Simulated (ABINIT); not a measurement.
# ZrSeS (P3m1) in ABINIT: equation of state

Aim: energy against volume of ZrSeS in PBE, for its equilibrium volume and stiffness.

All numbers are computed with ABINIT 10.8.3 (patched build); they aren't measurements. Logs are shortened: lines on timing, memory, paths and dates and some standing lists are left out, and cuts for length are marked. The log counts tension as positive stress, the text compression.

**1. The structure**

The structure is trigonal, space group P3m1 (No. 156). Conventional cell: a = 3.750 Å, b = 3.750 Å, c = 6.235 Å, α = 90.00°, β = 90.00°, γ = 120.00°. Around Zr (site symmetry 3m) lie 3 S at 2.57 Å and 3 Se at 2.70 Å. Se (site symmetry 3m) is surrounded by 3 Zr at 2.70 Å. Around S (site symmetry 3m) lie 3 Zr at 2.57 Å.

The cell comes from a database or a generator and needn't be the stable form of this composition.

**2. Equation of state, PBE**

The input, run.abi:

```
# Datasets: one volume each
ndtset 7
getwfk -1
scalecart1 3*0.9795861087
scalecart2 3*0.9864848297
scalecart3 3*0.9932883884
scalecart4 3*1.0000000000
scalecart5 3*1.0066227096
scalecart6 3*1.0131594038
scalecart7 3*1.0196128224

# Pseudopotentials
pp_dirpath "./"
pseudos "Zr.GGA_PBE-JTH.xml, Se.GGA_PBE-JTH.xml, S.GGA_PBE-JTH.xml"

# Structure
acell 3.7500238339 3.7500238338 6.2348208942 Angstrom
rprim
     1.0000000000     0.0000000000     0.0000000000
    -0.5000000000     0.8660254038     0.0000000000
     0.0000000000     0.0000000000     1.0000000000
ntypat 3
znucl 40 34 16
natom 3
typat 1 2 3
xred
     0.0000000000     0.0000000000     0.0125095500
     0.6666666667     0.3333333333     0.7533784300
     0.3333333333     0.6666666667     0.2341120300

# Plane-wave basis
ecut 20.0
pawecutdg 40.0

# k points
kptopt 1
ngkpt 8 8 5
nshiftk 1
shiftk 0.0 0.0 0.0

# Exchange and correlation
ixc 11

# Bands and occupations
nband 16
occopt 3
tsmear 0.05 eV

# SCF cycle
nstep 100
tolvrs 1.0e-9

# Output
iomode 3
prtwf 1
prtden 0
prteig 0
prtebands 0
```

Potentials or basis: JTH PAW PBE v2.0.

On the command line:

```
> abinit run.abi > log 2>&1
```

run.abo:

```text
.Version 10.8.3 of ABINIT
 DATASET    1 : space group P3 m 1 (#156); Bravais hP (primitive hexag.)
================================================================================
 Values of the parameters that define the memory need for DATASET  1.
     intxc =       0    ionmov =       0      iscf =      17    lmnmax =      18
     lnmax =       6     mgfft =      48  mpssoang =       3    mqgrid =    3286
     natom =       3  nloc_mem =       2    nspden =       1   nspinor =       1
    nsppol =       1      nsym =       6    n1xccc =       1    ntypat =       3
    occopt =       3   xclevel =       2
       mpw =        2077          nfft =       43200          nkpt =          40
 PAW method is used; the additional fine FFT grid is defined by:
   mgfftf=        72    nfftf =    115200
================================================================================
================================================================================
[... 71 lines left out ...]
 DATASET    7 : space group P3 m 1 (#156); Bravais hP (primitive hexag.)
================================================================================
 Values of the parameters that define the memory need for DATASET  7.
     intxc =       0    ionmov =       0      iscf =      17    lmnmax =      18
     lnmax =       6     mgfft =      50  mpssoang =       3    mqgrid =    3421
     natom =       3  nloc_mem =       2    nspden =       1   nspinor =       1
    nsppol =       1      nsym =       6    n1xccc =       1    ntypat =       3
    occopt =       3   xclevel =       2
       mpw =        2346          nfft =       45000          nkpt =          40
 PAW method is used; the additional fine FFT grid is defined by:
   mgfftf=        72    nfftf =    145800
================================================================================
================================================================================

--------------------------------------------------------------------------------
------------- Echo of variables that govern the present computation ------------
--------------------------------------------------------------------------------
 -outvars: echo values of preprocessed input variables --------
            acell      7.0865180117E+00  7.0865180115E+00  1.1782103934E+01 Bohr
              amu      9.12240000E+01  7.89600000E+01  3.20660000E+01
             ecut      2.00000000E+01 Hartree
           getwfk          -1
              ixc          11
           jdtset        1    2    3    4    5    6    7
         kptrlatt        8    0    0      0    8    0      0    0    5
          kptrlen1     5.55348368E+01
          kptrlen2     5.59259401E+01
          kptrlen3     5.63116484E+01
          kptrlen4     5.66921441E+01
          kptrlen5     5.70675997E+01
          kptrlen6     5.74381789E+01
          kptrlen7     5.78040370E+01
            natom           3
            nband          16
           ndtset           7
            ngfft1         30      30      48
            ngfft2         30      30      48
            ngfft3         30      30      48
            ngfft4         30      30      48
            ngfft5         30      30      48
            ngfft6         30      30      50
            ngfft7         30      30      50
          ngfftdg1         40      40      72
          ngfftdg2         40      40      72
          ngfftdg3         45      45      72
          ngfftdg4         45      45      72
          ngfftdg5         45      45      72
          ngfftdg6         45      45      72
          ngfftdg7         45      45      72
             nkpt          40
            nstep         100
             nsym           6
           ntypat           3
           occopt           3
        pawecutdg      4.00000000E+01 Hartree
         pawxcdev           0
           prtden           0
        prtebands           0
           prteig           0
            rprim1     9.7958610870E-01  0.0000000000E+00  0.0000000000E+00
                      -4.8979305435E-01  8.4834645534E-01  0.0000000000E+00
                       0.0000000000E+00  0.0000000000E+00  9.7958610870E-01
            rprim2     9.8648482970E-01  0.0000000000E+00  0.0000000000E+00
                      -4.9324241485E-01  8.5432092298E-01  0.0000000000E+00
                       0.0000000000E+00  0.0000000000E+00  9.8648482970E-01
            rprim3     9.9328838840E-01  0.0000000000E+00  0.0000000000E+00
                      -4.9664419420E-01  8.6021297765E-01  0.0000000000E+00
                       0.0000000000E+00  0.0000000000E+00  9.9328838840E-01
            rprim4     1.0000000000E+00  0.0000000000E+00  0.0000000000E+00
                      -5.0000000000E-01  8.6602540380E-01  0.0000000000E+00
                       0.0000000000E+00  0.0000000000E+00  1.0000000000E+00
            rprim5     1.0066227096E+00  0.0000000000E+00  0.0000000000E+00
                      -5.0331135480E-01  8.7176083856E-01  0.0000000000E+00
                       0.0000000000E+00  0.0000000000E+00  1.0066227096E+00
            rprim6     1.0131594038E+00  0.0000000000E+00  0.0000000000E+00
                      -5.0657970190E-01  8.7742178179E-01  0.0000000000E+00
                       0.0000000000E+00  0.0000000000E+00  1.0131594038E+00
            rprim7     1.0196128224E+00  0.0000000000E+00  0.0000000000E+00
                      -5.0980641120E-01  8.8301060624E-01  0.0000000000E+00
                       0.0000000000E+00  0.0000000000E+00  1.0196128224E+00
          spgroup         156
           tolvrs      1.00000000E-09
           tsmear      1.83746611E-03 Hartree
            typat      1  2  3
           useylm           1
           xangst1     0.0000000000E+00  0.0000000000E+00  7.6402626272E-02
                       1.8367356275E+00  1.0604398090E+00  4.6012918633E+00
                       3.2652817874E-11  2.1208796179E+00  1.4298495097E+00
           xangst2     0.0000000000E+00  0.0000000000E+00  7.6940690662E-02
                       1.8496708116E+00  1.0679079410E+00  4.6336963947E+00
                       3.2882727577E-11  2.1358158819E+00  1.4399192042E+00
           xangst3     0.0000000000E+00  0.0000000000E+00  7.7471332888E-02
                       1.8624275652E+00  1.0752730561E+00  4.6656539317E+00
                       3.3109112258E-11  2.1505461122E+00  1.4498499953E+00
           xangst4     0.0000000000E+00  0.0000000000E+00  7.7994803717E-02
                       1.8750119170E+00  1.0825386350E+00  4.6971795766E+00
                       3.3333225261E-11  2.1650772700E+00  1.4596465762E+00
           xangst5     0.0000000000E+00  0.0000000000E+00  7.8511340652E-02
                       1.8874295764E+00  1.0897079740E+00  4.7282876329E+00
                       3.3553969909E-11  2.1794159480E+00  1.4693133916E+00
           xangst6     0.0000000000E+00  0.0000000000E+00  7.9021168833E-02
                       1.8996859559E+00  1.0967841980E+00  4.7589916594E+00
[... 10 lines left out ...]
            xcart3     0.0000000000E+00  0.0000000000E+00  1.4639960177E-01
                       3.5194780276E+00  2.0319715866E+00  8.8168081291E+00
                       6.2567154440E-11  4.0639431733E+00  2.7398194148E+00
            xcart4     0.0000000000E+00  0.0000000000E+00  1.4738881827E-01
                       3.5432590059E+00  2.0457015408E+00  8.8763829640E+00
                       6.2990666636E-11  4.0914030816E+00  2.7583322697E+00
            xcart5     0.0000000000E+00  0.0000000000E+00  1.4836493161E-01
                       3.5667249813E+00  2.0592496281E+00  8.9351686707E+00
                       6.3407813565E-11  4.1184992561E+00  2.7765999033E+00
            xcart6     0.0000000000E+00  0.0000000000E+00  1.4932836724E-01
                       3.5898861819E+00  2.0726217534E+00  8.9931908717E+00
                       6.3819187346E-11  4.1452435069E+00  2.7946302778E+00
            xcart7     0.0000000000E+00  0.0000000000E+00  1.5027952899E-01
                       3.6127523155E+00  2.0858235218E+00  9.0504738866E+00
                       6.4226268276E-11  4.1716470436E+00  2.8124309506E+00
             xred      0.0000000000E+00  0.0000000000E+00  1.2509550000E-02
                       6.6666666667E-01  3.3333333333E-01  7.5337843000E-01
                       3.3333333333E-01  6.6666666667E-01  2.3411203000E-01
            znucl       40.00000   34.00000   16.00000

================================================================================

 chkinp: Checking input parameters for consistency, jdtset=   1.

 chkinp: Checking input parameters for consistency, jdtset=   2.
[... 60 lines left out ...]
- pspini: atom type   3  psp file is ./S.GGA_PBE-JTH.xml
 Pseudopotential format is: paw10
 basis_size (lnmax)=  4 (lmn_size=  8), orbitals=   0   0   1   1
 Spheres core radius: rc_sph= 1.90380259
 Shapefunction is SIN type: shapef(r)=[sin(pi*r/rshp)/(pi*r/rshp)]**2
 Radius for shape functions =  1.40128485
 Compensation charge density is not taken into account in XC energy/potential

   1.20069303E+03                                ecore*ucvol(ha*bohr**3)
--------------------------------------------------------------------------------

[... 1473 lines left out ...]
-Cartesian components of stress tensor (GPa)         [Pressure= -3.8592E+00 GPa]
- sigma(1 1)=  4.41972751E+00  sigma(3 2)=  0.00000000E+00
- sigma(2 2)=  4.41972751E+00  sigma(3 1)=  0.00000000E+00
- sigma(3 3)=  2.73820289E+00  sigma(2 1)= -1.91154214E-09

== END DATASET(S) ==============================================================
================================================================================

 -outvars: echo values of variables after computation  --------
            acell      7.0865180117E+00  7.0865180115E+00  1.1782103934E+01 Bohr
           etotal1    -6.7570070000E+01
           etotal2    -6.7571857286E+01
           etotal3    -6.7572951647E+01
           etotal4    -6.7573403847E+01
           etotal5    -6.7573287241E+01
           etotal6    -6.7572654074E+01
           etotal7    -6.7571556312E+01
            fcart1    -9.6971392266E-30  1.6795937829E-29  2.6301355985E-03
                       0.0000000000E+00 -5.6051938573E-45 -1.7011841288E-02
                       9.6971392266E-30 -1.6795937829E-29  1.4381705690E-02
            fcart2     2.2468424640E-29 -3.8916453043E-29  2.4415216699E-03
                       7.0615048868E-29 -1.2230885242E-28 -1.1766318931E-02
                      -9.3083473508E-29  1.6122530546E-28  9.3247972607E-03
            fcart3    -2.0720631740E-29  3.5889186939E-29  2.2222741025E-03
                       1.0360315870E-28 -1.7944593470E-28 -6.9613482396E-03
                      -8.2882526960E-29  1.4355674776E-28  4.7390741371E-03
            fcart4     2.8101749355E-29 -4.8673657665E-29  2.0790096661E-03
[... 52 lines left out ...]
           xangst3     0.0000000000E+00  0.0000000000E+00  7.7471332888E-02
                       1.8624275652E+00  1.0752730561E+00  4.6656539317E+00
                       3.3109112258E-11  2.1505461122E+00  1.4498499953E+00
           xangst4     0.0000000000E+00  0.0000000000E+00  7.7994803717E-02
                       1.8750119170E+00  1.0825386350E+00  4.6971795766E+00
                       3.3333225261E-11  2.1650772700E+00  1.4596465762E+00
           xangst5     0.0000000000E+00  0.0000000000E+00  7.8511340652E-02
                       1.8874295764E+00  1.0897079740E+00  4.7282876329E+00
                       3.3553969909E-11  2.1794159480E+00  1.4693133916E+00
           xangst6     0.0000000000E+00  0.0000000000E+00  7.9021168833E-02
                       1.8996859559E+00  1.0967841980E+00  4.7589916594E+00
                       3.3771659539E-11  2.1935683960E+00  1.4788546549E+00
           xangst7     0.0000000000E+00  0.0000000000E+00  7.9524501950E-02
                       1.9117861927E+00  1.1037702730E+00  4.7893045254E+00
                       3.3987077490E-11  2.2075405459E+00  1.4882743653E+00
             xred      0.0000000000E+00  0.0000000000E+00  1.2509550000E-02
                       6.6666666667E-01  3.3333333333E-01  7.5337843000E-01
                       3.3333333333E-01  6.6666666667E-01  2.3411203000E-01
 Calculation completed.
```

It took 5.8 min on 1 thread of Arm Neoverse V1, shared host; peak memory 0.2 GiB.

What came out:

| Item | Value |
| --- | --- |
| Equilibrium volume | 25.45 Å³/atom |
| Bulk modulus at fixed shape and positions | 80 GPa |
| Pressure derivative of the bulk modulus | 4.1 |

Energy against volume, from the lowest point:
| volume (Å³/atom) | energy (meV/atom) |
| --- | --- |
| 23.792 | 30.24 |
| 24.298 | 14.03 |
| 24.804 | 4.10 |
| 25.311 | 0.00 |
| 25.817 | 1.06 |
| 26.323 | 6.80 |
| 26.829 | 16.76 |

Caveat: pressures at fixed basis lie under the slope of the energies; the cell was scaled at fixed shape and fractional positions, which overstates the stiffness of a crystal with free parameters, most of all of layers and chains; this functional lacks dispersion, which binds the layers, so the pressure and a relaxed spacing across them are unreliable.
